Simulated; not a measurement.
## H₂Se on several surfaces: where does it stick?

Plane-wave DFT, PBE+D3(BJ), scalar-relativistic PAW potentials, cutoff 420 eV, no spin-orbit coupling; no spin polarisation. One H₂Se on the relaxed slab of each surface, relaxed from 2 to 3 starts; the lowest end is kept. E_ads counts from the clean slab and the free molecule, negative is bound, no zero-point or thermal terms.

| surface | area per molecule (Å²) | slab thickness (Å) |
| --- | --- | --- |
| NbN (Fm-3m)(111), top plane N | 33 | 6.3 |
| GaAs (F-43m)(110), top plane GaAs | 46 | 6.0 |
| Ir (Fm-3m)(111), top plane Ir | 26 | 4.4 |
| BN (P6_3/mmc)(001), top plane BN | 49 | 3.3 |

Problem. Order the surfaces by binding, and say what becomes of the molecule.

Solution.
```tsv
surface	E_ads (eV)	ends as	lowest atom over the slab (Å)
NbN (Fm-3m)(111), top plane N	-2.79	H + HSe	0.34
Ir (Fm-3m)(111), top plane Ir	-2.44	H + HSe	1.55
GaAs (F-43m)(110), top plane GaAs	-0.86	one piece	1.01
BN (P6_3/mmc)(001), top plane BN	-0.22	one piece	2.74
```

Problem. What does that mean for selective growth or etching at 400 K?

Solution. Where it stays in one piece the residence time is τ = 10⁻¹³ s × exp(−E_ads/k_BT): GaAs (F-43m)(110), top plane GaAs 10^-2 s, BN (P6_3/mmc)(001), top plane BN 10^-10 s. Where it came apart without a barrier in the relaxation, the energy is that of a reaction, and the way back is recombination. The spread of 2.57 eV between the strongest and the weakest surface is 75 k_BT, which favours NbN (Fm-3m)(111), top plane N. Selectivity in a process also hangs on barriers, coverage, defects and the groups that really cover the surface; few starts were tried, so lower ends can exist.

Spin-orbit coupling, left out, matters for the members with heavy elements. Slabs are thin, meshes coarse (errors of a tenth or two of an eV), and their faces ideal or simply closed, not reconstructed as in a reactor.

Cost: about 260 core-minutes for the runs cited, on Intel Xeon 6975P-C (Granite Rapids), AMD EPYC 9R45 (Zen 5), Intel Xeon Platinum 8488C (Sapphire Rapids) (shared hosts).